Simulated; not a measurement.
Input and command of a plane-wave DFT calculation:

```yaml
crystal:
  lattice:
    - [0.0, 2.1362439, 1.98365505]
    - [2.1362439, 0.0, 1.98365505]
    - [2.1362439, 2.1362439, 0.0]
  atoms:
    - { symbol: Al, position: [0.5, 0.5, 0.5] }
    - { symbol: "N", position: [0.0, 0.0, 0.0] }
basis:
  ecutwfc: 500
kpoints:
  mp_grid: { grid: [10, 10, 10] }
hamiltonian:
  xc: r2scan
scf:
  occupations: { method: gaussian, width: 0.05 }
output:
  forces: true
  stress: true
  eigenvalues: true
```

```bash
dft run input.yaml --threads 1 --pin off --max-ram 2560MiB --backend cpu --events-out ev --progress --plain --runs-dir out
```

Processor: Arm Neoverse V2, 1 thread, on a host shared with other jobs.

Problem. Estimate time, memory and problem size.

Solution. About 2.6 s on 1 thread of Arm Neoverse V2, with other jobs on the host, peak memory 0.32 GiB. It solves 8 bands at 102 k points (the mesh reduced by the symmetry that the task leaves, which can be less than the crystal's) with about 483 plane waves, in 6 SCF iterations.
